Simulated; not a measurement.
Mn3C: competing structures

Level of theory: DFT PBE, scalar-relativistic, plane waves, PAW. Settings: cutoff 420 eV, Γ-centred meshes spaced at most about 0.3 Å⁻¹, and about 0.25 Å⁻¹ or finer for metals (2π included), Gaussian smearing. Spin is collinear in cells that carry moments; the others ran without spin or lost their moments.

The zero of energy is the elements' standard structures at the same level; no fitted shifts are applied.

Temperature and zero-point effects are left out. The comparison covers the computed candidates alone. The reference form of C is held partly by dispersion forces, which this level lacks. The magnetic state reached may not be the lowest.

Invented guesses and database cells were relaxed alike, and ends that match in structure, energy and magnetic state were merged. ΔE counts from the first row. Coordination counts Mn atoms around C (those within 1.25 times the shortest such distance or 1.15 times the sum of covalent radii; a plus sign parts nearer from farther groups). The ends were matched against large subsets of the Crystallography Open Database and the Materials Project, so a missing match doesn't prove that a structure is unreported.

```csv
#,reached from,type and space group,atoms,Å³/atom,coordination,ΔE (meV/atom),gap on mesh (eV),moments,in databases
1,a Materials Project cell,Pnma (No. 62),16,9.1,C 6+2,0,0.00,none,Materials Project
2,"Cr3Os type (Pm-3n), changed on relaxing",Ama2 (No. 40),8,9.6,C 5+2,385,0.00,none,no match
3,Rb3Bi type (Fm-3m),"BiF3 (D0_3), Fm-3m (No. 225)",4,9.5,C 8+6,740,0.00,"opposed, unequal moments (Mn +2.2, Mn -0.7, C +0.2 μB)",no match
4,CrPd3 type (Pm-3m),"Cu3Au (L1_2), Pm-3m (No. 221)",4,9.7,C 12,775,0.00,"parallel, 1.6 μB, with smaller opposite ones on C",no match
```

The lowest: Space group Pnma (No. 62), orthorhombic, a = 4.923 Å, b = 6.688 Å, c = 4.440 Å. Mn on a site of symmetry 1 has 2 C at 1.98–1.99 Å, 1 C at 2.35 Å and 11 Mn at 2.46–2.66 Å; around Mn on a site of symmetry m lie 2 C at 1.95–1.98 Å and 12 Mn at 2.50–2.66 Å; C has 6 Mn at 1.95–1.99 Å and 2 Mn at 2.35 Å. Its energy over the elements is −0.07 eV/atom. A negative formation energy is needed for stability but isn't enough: competing phases decide. Materials Project cells can be hypothetical, and an observed structure of this formula, if there is one, may be missing.

```xyz
16
Lattice="4.9232 0.0000 0.0000 0.0000 6.6878 0.0000 0.0000 0.0000 4.4402" Properties=species:S:1:pos:R:3 pbc="T T T"
Mn    3.3780    0.4420    1.5227
Mn    0.9164    2.9019    0.6974
Mn    1.5453    3.7859    2.9175
Mn    4.0069    6.2458    3.7428
Mn    1.5453    6.2458    2.9175
Mn    4.0069    3.7859    3.7428
Mn    3.3780    2.9019    1.5227
Mn    0.9164    0.4420    0.6974
Mn    2.6193    1.6719    3.7253
Mn    0.1577    1.6719    2.9351
Mn    2.3039    5.0158    0.7150
Mn    4.7655    5.0158    1.5052
C     4.3227    1.6719    0.2901
C     1.8611    1.6719    1.9301
C     0.6005    5.0158    4.1502
C     3.0621    5.0158    2.5102
```

The second: Space group Ama2 (No. 40), orthorhombic, a = 4.622 Å, b = 8.291 Å, c = 4.018 Å. Mn on a site of symmetry 2 is surrounded by 2 C at 1.97 Å, 6 Mn at 2.31–2.50 Å and 4 Mn at 2.67–2.70 Å; Mn on a site of symmetry m has 2 C at 1.97–2.07 Å, 9 Mn at 2.42–2.77 Å and 2 C at 2.45 Å; Mn on a second site of symmetry m is surrounded by 1 C at 1.83 Å, 8 Mn at 2.37–2.53 Å and 3 Mn at 2.76–2.77 Å; C has 1 Mn at 1.83 Å, 4 Mn at 1.97–2.07 Å and 2 Mn at 2.45 Å. Counting Mn atoms around C, the first has C 6+2 and the second has C 5+2. Cells relaxed within their symmetry can be saddle points. Some types were kept out of the candidates beforehand, so the set may lack a known form.
